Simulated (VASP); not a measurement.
Here is a VASP 6.6.1 calculation.

File INCAR:

```
  ALGO = Normal
  EDIFF = 1E-6
  ENCUT = 520
  GGA = CA
  ISIF = 2
  ISMEAR = -1
  LASPH = T
  LCHARG = F
  LREAL = Auto
  LWAVE = F
  NBANDS = 46
  NELM = 100
  PREC = Accurate
  SIGMA = 0.05
```

KPOINTS

```
k-points
0
Gamma
  2 2 2
```

The input POSCAR:

```
MgO
1.0
    0.0000000000      3.8950000000      3.8950000000
    3.8950000000      0.0000000000      3.8950000000
    3.8950000000      3.8950000000      0.0000000000
Mg O
8 8
Direct
    0.0058793325      0.0340436457     -0.0330937099
   -0.0131322208      0.0020924262      0.4971630295
    0.0000898588      0.5149550706      0.0002952503
    0.0063286264      0.5016816431      0.4919768935
    0.5229139923     -0.0106418485      0.0237869063
    0.5167137356     -0.0329653402      0.4925802311
    0.5116174583      0.4896148909      0.0113093710
    0.4776251605      0.4921566110      0.5006033376
    0.2497047497      0.2401283697      0.2661617458
    0.2508857510      0.2255712452      0.7672913992
    0.2346983312      0.7700256739      0.2483311938
    0.2432092426      0.7620025674      0.7306546855
    0.7315532734      0.2486521181      0.2608472401
    0.7325673941      0.2791399230      0.7632991014
    0.7723363286      0.7418613607      0.2300256739
    0.7424261874      0.7463799743      0.7567779204
```

Potentials or basis: VASP PAW LDA potentials, release 64 (Mg, O).

The run is started by

```console
$ cat potpaw_LDA.64/Mg/POTCAR potpaw_LDA.64/O/POTCAR > POTCAR
$ mpirun -np 1 vasp_std > vasp.out
```

Problem. Estimate the pressure.

Solution. 55.8 GPa.

Problem. Estimate the largest force.

Solution. 4.416 eV/Å.

Problem. What does it give for the band gap on the k mesh?

Solution. 7.02 eV, direct.

Forces on the atoms (eV/Å):
```
Mg  -0.363  1.892 -3.782
Mg   0.976 -0.011  0.441
Mg  -2.810  0.663 -0.768
Mg   0.395  0.245 -0.272
Mg  -0.611 -4.311 -0.734
Mg   2.152  0.254  0.383
Mg   2.162 -2.561 -0.325
Mg   0.794  1.411  0.628
O   -0.163 -0.943  0.602
O    0.563 -0.345  4.280
O   -1.561  0.586 -0.277
O    0.125  1.239 -0.798
O   -0.446  1.126  0.903
O   -3.358 -1.091 -0.646
O    2.123  1.417 -0.515
O    0.022  0.429  0.879
```

Caveat: the k mesh is coarse (spacing up to 0.70 Å⁻¹), so the values aren't converged; the pressure on the cell as given is tens of GPa; forces of over 1 eV/Å show positions far from the minimum, so gaps and moduli don't describe the material at rest. As with any semilocal functional, this LDA gap is likely too small.

The LDA single point behind this (16 atoms in its input) took 73 s (wall time) on one MPI rank of Intel Xeon 6975P-C (Granite Rapids). The host was shared, so the time is rough.
